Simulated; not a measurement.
A plane-wave DFT run (scalar-relativistic PAW potentials unless the input names others): input and command.

```yaml
crystal:
  lattice:
    - [5.721137492, 0.0, 0.0]
    - [0.0, 5.721137492, 0.0]
    - [0.0, 0.0, 25.1136377918]
  atoms:
    - { symbol: K, position: [0.5, 0.0, 0.3021973185] }
    - { symbol: K, position: [0.0, 0.5, 0.3021973185] }
    - { symbol: Te, position: [0.5, 0.5, 0.3720942186] }
    - { symbol: K, position: [0.0, 0.5, 0.463983299] }
    - { symbol: K, position: [0.5, 0.0, 0.463983299] }
    - { symbol: Te, position: [0.0, 0.0, 0.534865395] }
    - { symbol: K, position: [0.5, 0.0, 0.6255367093] }
    - { symbol: K, position: [0.0, 0.5, 0.6255367093] }
    - { symbol: Te, position: [0.5, 0.5, 0.6887912429] }
basis:
  ecutwfc: "22.0 Ry"
kpoints:
  mp_grid: { grid: [5, 5, 1] }
hamiltonian:
  xc: pbesol
scf:
  occupations: { method: gaussian, width: 0.05 }
output:
  forces: true
  eigenvalues: true
efield:
  axis: 3
  dipole_correction: true
  ramp_width: 0.04
total_charge: 1
accuracy: high
```

```bash
dft run input.yaml --threads 1 --pin off --max-ram 3072MiB --backend cpu --events-out ev --progress --plain --runs-dir out
```

Abridged log:
```
Error: efield: with total_charge ≠ 0 without external_charges — the saw-weighted dipole of a charged cell depends on the ramp position (the isolated-slab reference a dipole correction restores does not exist for a charged slab), so the field energy is ill-defined under the jellium convention; neutralise the cell or drop the efield: block, which crystal.periodic lets a charged slab do
```

Apart from outputs, empty bands and the relaxation, which only the reference makes, the input differs from a reference run on usual settings in total_charge: not typed → 1; basis.ecutwfc: 420 → "22.0 Ry"; accuracy: not typed → "high". The reference, at the same geometry, ended its own course with largest force 0.005 eV/Å, no gap on the mesh. The program refused this input.